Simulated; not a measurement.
This script for a comparison of functionals at one structure of CdO, space group Fm-3m with the program, Python API holds a mistake.

Contents of `cdo.cif`:
```cif
data_CdO
_cell_length_a 3.322695
_cell_length_b 3.322695
_cell_length_c 3.322695
_cell_angle_alpha 60.00000
_cell_angle_beta 60.00000
_cell_angle_gamma 60.00000
_symmetry_space_group_name_H-M 'P 1'
_symmetry_Int_Tables_number 1
loop_
_symmetry_equiv_pos_as_xyz
'x, y, z'
loop_
_atom_site_label
_atom_site_type_symbol
_atom_site_fract_x
_atom_site_fract_y
_atom_site_fract_z
Cd1 Cd    0.000000    0.000000    0.000000
O2 O    0.500000    0.500000    0.500000
```

`cdo.py`:
```python
import dft
from ase.io import read
from tabulate import tabulate

params = {
    'kmesh': (6, 6, 6),
    'smearing': 'fixed',
}

atoms = read('cdo.cif')
cdo = dft.Crystal.from_ase(atoms)

calc = cdo.calculation()
calc = calc.pseudopotentials('paw', paw={'folder': 'soft_1'})
calc = calc.kpoints(*params['kmesh'])
calc = calc.occupations(params['smearing'])
calc = calc.forces()
calc = calc.stress()

rows = []
for value in ['blyp', 'pbesol', 'rpbe', 'lda']:
    summary = calc.functional(value).run(threads=1).report
    rows.append((value, summary['free_energy_ev'] / len(summary['lattice']['sites']), summary['n_iterations'], sum(summary['stress_gpa'][i][i] for i in range(3)) / 3, max(abs(f) for row in summary['forces_ev_ang'] for f in row), summary['n_kpoints']))

print(tabulate(rows, headers=['functional', 'F/atom (eV)', 'iterations', 'P (GPa)', 'max component (eV/A)', 'k-points'], floatfmt='.4f', tablefmt='simple'))
```

```console
$ python cdo.py
DeckWarning: basis.ecutwfc = 420 eV, auto-derived from the records' recommended cutoffs: set by Cd (normal level)
RunWarning: iter 1: σ=0 fill of 13 bands saw a band overlap (occupied 13.0051 eV > unoccupied 12.5368 eV) — on an unconverged iterate often a transient of an unconverged empty band; one that stands at the close is told there (band_overlap_at_count); if the run fails to converge, the spectrum is likely genuinely [...]
RunWarning: the bands overlap at the fill by count (13 filled at each k-point of a channel): the highest filled level, 13.033633 eV at k-index 3, stands 0.2842 eV over the lowest empty one, 12.749438 eV at k-index 0, so that a fill of the lowest levels lies lower and no gap is reported. A metal, or a carrier in a [...]
DeckWarning: soft_1/Cd.paw: the record states the generating functional pbe (its physics header spells it `PBE`), which answers neither for hamiltonian.xc's functional nor for the pbesol family's — results may be inconsistent (PPs are generated against a specific XC)
DeckWarning: soft_1/O.paw: the record states the generating functional pbe (its physics header spells it `PBE`), which answers neither for hamiltonian.xc's functional nor for the pbesol family's — results may be inconsistent (PPs are generated against a specific XC)
functional      F/atom (eV)    iterations    P (GPa)    max component (eV/A)    k-points
------------  -------------  ------------  ---------  ----------------------  ----------
blyp             -4419.4968             7    11.7720                  0.0000          16
pbesol           -4372.2748             7    -0.8123                  0.0000          16
rpbe             -4415.7084             7    10.5875                  0.0000          16
lda              -4336.3866             7    -6.1277                  0.0000          16
```
(Warnings from the package without file and line, shortened, repeats left out.)

The script ran to its end, but the result can't be trusted. Why?

The fault: fixed occupations, though the bands overlap at this level of theory. The correction:

```diff
--- before
+++ after
@@ -6,3 +6,4 @@
     'kmesh': (6, 6, 6),
-    'smearing': 'fixed',
+    'smearing': 'fermi_dirac',
+    'width_ev': 0.1,
 }
@@ -15,3 +16,3 @@
 calc = calc.kpoints(*params['kmesh'])
-calc = calc.occupations(params['smearing'])
+calc = calc.occupations(params['smearing'], width=params['width_ev'])
 calc = calc.forces()
```

The mended script runs so:

Running `python cdo.py` prints:
```text
DeckWarning: basis.ecutwfc = 420 eV, auto-derived from the records' recommended cutoffs: set by Cd (normal level)
DeckWarning: soft_1/Cd.paw: the record states the generating functional pbe (its physics header spells it `PBE`), which answers neither for hamiltonian.xc's functional nor for the pbesol [...]
DeckWarning: soft_1/O.paw: the record states the generating functional pbe (its physics header spells it `PBE`), which answers neither for hamiltonian.xc's functional nor for the pbesol family's [...]
functional      F/atom (eV)    iterations    P (GPa)    max component (eV/A)    k-points
------------  -------------  ------------  ---------  ----------------------  ----------
blyp             -4419.4999             7    11.9036                  0.0000          16
pbesol           -4372.2790             7    -0.6982                  0.0000          16
rpbe             -4415.7118             8    10.7022                  0.0000          16
lda              -4336.3909             7    -6.0064                  0.0000          16
```
(Warnings from the package without file and line, shortened, repeats left out.)

Reading the output:
- BLYP can be off by several per cent in the lattices of metals, and by several GPa in the pressure at a fixed cell.
- The mesh is modest for a metal, so energies can be off by several to tens of meV an atom and pressures by half a GPa or more; differences at equal mesh fare better.
- Forces vanish by symmetry here and test nothing.
- The PAW files read here were made with PBE, not with each functional that runs on them.
- Pressure is positive in compression.
- The structure is a deposited one; some such entries were measured under pressure or heat, so a shift against it needn't be the functional's error alone.
- Total energies of different functionals can't be compared; pressures, moments and gaps at this one structure can.
- Timing: 6 s on 1 thread of Intel(R) Xeon(R) Processor @ 2.30GHz (shared host), peak memory 0.52 GiB.
